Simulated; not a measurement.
NiO2:

```
Ni O
1.0
     2.91215    0.00000    0.00000
    -1.45608    2.52200    0.00000
     0.00000    0.00000   10.55527
Ni O
2 4
Direct
  0.00000 0.00000 0.50000
  0.00000 0.00000 0.00000
  0.33333 0.66667 0.58908
  0.33333 0.66667 0.91092
  0.66667 0.33333 0.41092
  0.66667 0.33333 0.08908
```

The cell comes from a database or a generator and needn't be the stable form of this composition.

- Program: an electronic-structure code
- Task: single point
- Functional: PBE
- Potentials or basis: built-in PAW
- Cutoff: 420 eV (not typed: the program's choice for these potentials)
- k mesh: 10 × 10 × 3
- Occupations: fermi-dirac, width 0.05 eV
- Spin: collinear spin, ferromagnetic start
- Starting moments: [1.0, 1.0, 0.0, 0.0, 0.0, 0.0] μB

On this cell: pressure -9.7 GPa; largest force 0.598 eV/Å; net moment 0.00 μB per cell; band gap on the k mesh 0.97 eV, indirect (least direct gap 1.27 eV).

The same run follows on a disturbed copy (atoms moved at random, drawn with an rms of 0.05 Å):

```xyz
6
Lattice="2.9122 0.0000 0.0000 -1.4561 2.5220 0.0000 0.0000 0.0000 10.5553" Properties=species:S:1:pos:R:3 pbc="T T T"
Ni    0.0104    0.0008    5.3182
Ni   -0.0666   -0.0154    0.0500
O     0.0150    1.6475    6.2297
O    -0.0334    1.7115    9.6672
O     1.4703    0.8154    4.3396
O     1.4436    0.8471    0.9800
```

Question: What changes?

Answer: The energy moves by +8.6 meV/atom; pressure -9.4 GPa; largest force 1.109 eV/Å; net moment 0.00 μB per cell; band gap on the k mesh 0.95 eV, indirect (least direct gap 1.25 eV).

Forces in eV/Å, atoms in the order of the input:
```
Ni   0.071 -0.526 -0.880
Ni   0.765  0.556 -0.104
O   -0.040  0.340 -0.209
O   -0.285 -0.409  0.517
O   -0.030  0.185  1.093
O   -0.481 -0.146 -0.417
```

Stress tensor (GPa, compression positive):
```
-11.99  -0.03  -0.39
 -0.03 -11.97   0.78
 -0.39   0.78  -4.17
```

Caveats: odd divisions of the mesh miss points on the zone boundary, where band edges often lie, so the gap on the mesh can be too wide; the starting moments weren't kept.

A k mesh can miss the band edges.

Time and hardware: of two timed runs behind this (PBE single point; inputs of 6 atoms), the shorter needed 7 s of wall time and the longer 81 s, on 2 threads of Arm Neoverse V1. Launch command: `dft run input.yaml --threads 2 --pin off --max-ram 5120MiB --backend cpu --events-out ev --progress --plain --runs-dir out`. The hosts were shared, so the times are rough. The program was a development build.
